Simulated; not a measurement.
All numbers below come from DFT PBEsol, scalar-relativistic, plane waves, PAW. All cells share a 420 eV cutoff and Γ-centred k meshes spaced at most 0.3 Å⁻¹ (0.19 for metals, 2π included).

Temperature and zero-point effects are left out. Larger cells and other orderings weren't all tried, so the list isn't exhaustive. For metals, differences of a few meV/atom aren't resolved. No run is spin-polarised.

18 distinct structures were compared, and only named types are asked about.

(1) Which is lower for Cr, the fcc or the indium (bct) structure, and by how much?

(2) Which is lower for Cr, the fcc or the beta-tungsten (A15) structure, and by how much?

(3) Which is lower for Cr, the dhcp or the alpha-mercury structure, and by how much?

Answers

(1) The indium (bct) structure, by 133 meV/atom. It takes 11.4 Å³/atom against 11.5.

(2) The beta-tungsten (A15) structure, by 345 meV/atom. It takes 11.3 Å³/atom against 11.5.

(3) The alpha-mercury structure, by 52 meV/atom. It takes 11.5 Å³/atom against 11.5.

Run times: 27 of the runs behind this (PBEsol cell relaxation) needed 2.6 s to 8.6 min of wall time each (median 31 s), on 1 to 4 threads of various Arm Neoverse and Intel Xeon processors (where recorded). Some hosts were shared, so the times are rough. The program was a development build.
